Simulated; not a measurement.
**Tuning gaps by epitaxial strain**

Plane-wave DFT, PBEsol, scalar-relativistic PAW potentials, cutoff 420 eV, no spin-orbit coupling; no spin polarisation. Equal strain along a and b of the conventional cell, c and the atoms relaxed; gaps sought over the whole zone.

| crystal | strain: gap (eV) |
| --- | --- |
| ZnSe (F-43m) | -6.0 %: 1.184; -4.0 %: 1.224; -2.0 %: 1.241; +0.0 %: 1.239; +2.0 %: 1.074; +4.0 %: 0.923; +6.0 %: 0.784 |
| Cu₂O (Pn-3m) | -3.0 %: 0.494; -2.0 %: 0.520; -1.0 %: 0.542; +0.0 %: 0.561; +1.0 %: 0.509; +2.0 %: 0.460; +3.0 %: 0.414 |
| BeS (F-43m) | -4.5 %: 2.382; -3.0 %: 2.568; -1.5 %: 2.742; +0.0 %: 2.908; +1.5 %: 2.721; +3.0 %: 2.555; +4.5 %: 2.410 |
| ZnO (P6_3mc) | -6.0 %: 0.588; -4.0 %: 0.633; -2.0 %: 0.672; +0.0 %: 0.704; +2.0 %: 0.723; +4.0 %: 0.731; +6.0 %: 0.748 |
| HgBr (I4/mmm) | -3.0 %: 1.498; -2.0 %: 1.608; -1.0 %: 1.714; +0.0 %: 1.814; +1.0 %: 1.916; +2.0 %: 2.010; +3.0 %: 2.100 |

Task: What are the slopes on either side of zero strain, and why can they differ?

Result: ZnSe (F-43m) -1 and -83; Cu₂O (Pn-3m) +19 and -52; BeS (F-43m) +111 and -125; ZnO (P6_3mc) +16 and +10; HgBr (I4/mmm) +100 and +102 meV per % (over the first step on the compressive side, then on the tensile side; a positive slope means the gap grows as the plane is stretched). The slope drops from the first side to the second in ZnSe (F-43m), Cu₂O (Pn-3m), BeS (F-43m). The gap is the smallest distance between any valence top and conduction valley, so its slope drops where another pair takes over. In ZnSe (F-43m), Cu₂O (Pn-3m), BeS (F-43m) the shear part of the strain lowers the cubic symmetry and splits a degenerate band edge or a set of equal valleys, and whichever member moves into the gap sets it on each side of zero. Relaxations kept the strained cell's symmetry, so distortions at large strain weren't sought, and coherent films seldom hold more than 2 to 3 %. Splitting by shear is how strain cuts scattering and transport mass in Si and Ge channels; masses under strain weren't computed. The slope of one pair of band edges is as a rule more reliable than the Kohn–Sham gap, while the strain at which pairs cross shifts with the functional.

Spin-orbit coupling, left out, matters for the members with heavy elements.

Cost: about 34 core-minutes for the runs cited, on Intel Xeon 6975P-C (Granite Rapids), Arm Neoverse V1 (shared hosts).